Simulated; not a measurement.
The cell comes from COD entry 5910153, which wasn't checked; take it as a given geometry. It is an old determination, and later ones may differ.

An input for WO2: DFT, PBE, all-electron LAPW, scalar-relativistic.

```yaml
crystal:
  lattice:
    - [4.86, 0.0, 0.0]
    - [0.0, 4.86, 0.0]
    - [0.0, 0.0, 2.77]
  atoms:
    - { symbol: W, position: [0.0, 0.0, 0.0] }
    - { symbol: W, position: [0.5, 0.5, 0.5] }
    - { symbol: O, position: [0.3, 0.3, 0.0] }
    - { symbol: O, position: [0.2, 0.8, 0.5] }
    - { symbol: O, position: [0.7, 0.7, 0.0] }
    - { symbol: O, position: [0.8, 0.2, 0.5] }
kpoints:
  mp_grid: { grid: [6, 6, 11] }
  band_path:
    path:
      - [0.0, 0.0, 0.0]
      - [0.0, 0.5, 0.0]
      - [0.5, 0.5, 0.0]
      - [0.0, 0.0, 0.0]
      - [0.0, 0.0, 0.5]
      - [0.0, 0.5, 0.5]
      - [0.5, 0.5, 0.5]
      - [0.0, 0.0, 0.5]
      - [0.0, 0.5, 0.0]
    npoints: 8
scf:
  occupations: { method: fermi_dirac, width: 0.08 }
hamiltonian:
  xc: pbe
  pseudopotentials: { kind: all_electron, lapw: { basis_error: 0.001 } }
output:
  forces: true
  stress: true
  eigenvalues: true
  populations: true
  dos: { projected: true, de: 0.2, e_range: [-14, 8] }
```

Set-up and iterations as logged by the program (the results part is left out, to be predicted):

```
W: projections on atomic orbitals take those of the free atom 1s2 2s2 2p6 3s2 3p6 3d10 4s2 4p6 4d10 4f14 5s2 5p6 5d4 6s2, of charge +0.00 (hamiltonian.pseudopotentials.projection_atoms)
O: projections on atomic orbitals take those of the free atom 1s2 2s2 2p4, of charge +0.00 (hamiltonian.pseudopotentials.projection_atoms)
LAPW: plane waves up to 11.297 Å⁻¹, error target 1.0e-3 eV per atom; small_component_spin mean_spin; O in spheres of 0.832 Å, 8 of its electrons in bands, Dirac shells []; W in spheres of 1.120 Å, 46 of its electrons in bands, Dirac shells []
Engine: dft
Pseudopotentials: kind: all_electron
Pseudopotential: W, LAPW, valence charge 46, Koelling and Harmon's equation, gaussian nucleus
Pseudopotential: O, LAPW, valence charge 8, Koelling and Harmon's equation, gaussian nucleus
Functional definition: PBE
  parameter kappa = 0.804
  parameter beta = 0.06672455060314922
  exchange = pbe_x(kappa = kappa, mu = beta*pi^2/3)
  correlation = pbe_c(beta = beta)
Crystal: 6 atoms, lattice volume = 65.426 Å³
Basis set: ecut = 486.23906978164365 eV, 1569 PW (Γ), exchange–correlation at level 2
Bands: 75, of which v1, the nominal top of the filled ones, is band 62 counted from 1 (61 counted from 0)
Symmetry: 16 space group operations
Space group: P42/mnm (ITA 136), of the structure as read, at distance tolerance 4.0e-5 Å
k-points: 60 of 396
Non-local potential: W, projectors of the file, none
Non-local potential: O, projectors of the file, none
Initial density: superposition of atomic densities (chi_scale 0.1, normalization cell, long waves kept (reshape's long-wave potential 0.00 eV rms))
Initial wavefunctions: plane waves of lowest kinetic energy (no species holds an atomic orbital)
Functional: x = pbe(κ = 0.804, μ = 0.2195149727645171), c = pbe(β = 0.06672455060314922)
iter 1 solved again at ethr=1.09e-2 eV; its pass at ethr=1.00e-1 eV (dr2=1.35e1 eV) is discarded
SCF iter   1: F=—  HF=-886603.672246 eV  |F-HF|=—  |Δ(HF+E_count)|=         —  Δρ=1.43e-1  dr2=1.35e1  ethr=1.09e-2  ⟨swp⟩=2.0  Hψ=28525  notcnv=0
SCF iter   2: F=—  HF=-886600.125373 eV  |F-HF|=—  |Δ(HF+E_count)|=    3.55e0  Δρ=7.62e-2  dr2=2.76e0  ethr=1.09e-2  ⟨swp⟩=3.0  Hψ=13671  notcnv=0
iter 3 solved again at ethr=1.80e-4 eV; its pass at ethr=2.22e-3 eV (dr2=2.23e-1 eV) is discarded
SCF iter   3: F=—  HF=-886598.185580 eV  |F-HF|=—  |Δ(HF+E_count)|=    1.94e0  Δρ=1.73e-2  dr2=2.23e-1  ethr=1.80e-4  ⟨swp⟩=2.0  Hψ=23853  notcnv=0
SCF iter   4: F=—  HF=-886598.153797 eV  |F-HF|=—  |Δ(HF+E_count)|=         —  Δρ=2.86e-3  dr2=3.43e-3  ethr=1.80e-4  ⟨swp⟩=2.0  Hψ=14095  notcnv=0
the basis was enlarged: its passes take 1.1 MiB over the memory plan, 2 of 2 planned eigensolver slots
SCF iter   5: F=—  HF=-886598.120354 eV  |F-HF|=—  |Δ(HF+E_count)|=   3.34e-2  Δρ=1.78e-3  dr2=1.16e-3  ethr=2.76e-6  ⟨swp⟩=3.0  Hψ=14207  notcnv=0
SCF iter   6: F=—  HF=-886598.120523 eV  |F-HF|=—  |Δ(HF+E_count)|=   1.69e-4  Δρ=5.46e-4  dr2=1.33e-4  ethr=9.32e-7  ⟨swp⟩=2.4  Hψ=13453  notcnv=0
SCF iter   7: F=—  HF=-886598.120582 eV  |F-HF|=—  |Δ(HF+E_count)|=   6.00e-5  Δρ=8.93e-5  dr2=3.83e-6  ethr=1.07e-7  ⟨swp⟩=3.0  Hψ=13894  notcnv=0
SCF iter   8: F=-886598.120586 eV  HF=-886598.120586 eV  |F-HF|=2.95e-8  |Δ(HF+E_count)|=   3.69e-6  Δρ=1.23e-5  dr2=6.46e-8  ethr=3.09e-9  ⟨swp⟩=3.0  Hψ=14306  notcnv=0
```

Task: What pressure will this run report?

Result: 20.8 GPa (positive in compression).

Task: How large will the largest force be?

Result: 3.622 eV/Å.

Task: Is there a band gap?

Result: none: bands cross the Fermi level, a metal.

The run behind this (6 atoms in its input) took 2.2 min of wall time on 2 threads (processor not recorded). The program was a development build.
